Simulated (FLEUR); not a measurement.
BW in FLEUR: convergence with minDistance

BW:

```
CELL_PARAMETERS angstrom
1.58091 -4.24112 0.00000
1.58091 4.24112 0.00000
0.00000 0.00000 3.09513
ATOMIC_POSITIONS crystal
W 0.14461 0.85539 0.25000
W 0.85539 0.14461 0.75000
B 0.43898 0.56102 0.25000
B 0.56102 0.43898 0.75000
```

The cell comes from a database or a generator and needn't be the stable form of this composition.

| Property | Result |
| --- | --- |
| Program | FLEUR MaX-R8.1 (later development tree) |
| Task | convergence study |
| Functional | PBEsol |
| Potentials or basis | all-electron |
| Basis | FLAPW |
| Kmax | 4.47 1/bohr |
| k mesh | 7 × 7 × 7 |
| Occupations | fermi-dirac, width 0.05 eV |
| Spin | no spin polarisation |

These are the settings of the first run; the series varies minDistance, with any setting tied to it.

Hardware: 1 thread of Arm Neoverse V2 (shared host).

```tsv
minDistance	energy less the tightest run, at zero smearing (meV/atom)	SCF cycles	CPU time (s)	peak memory (GiB)
1e-06	0.00	22	240	0.1
1e-05	0.00	19	210	0.1
0.0001	0.00	15	160	0.1
0.001	0.00	14	150	0.1
0.01	0.00	14	150	0.1
0.03	0.00	14	150	0.1
0.1	0.00	14	150	0.1
```

Against the tightest run, the energy stays within 1 meV/atom from 1e-06 on. The tightest run that finished is the yardstick and may itself not be fully converged.

The run has no spin-orbit coupling, so splittings on W are missing.
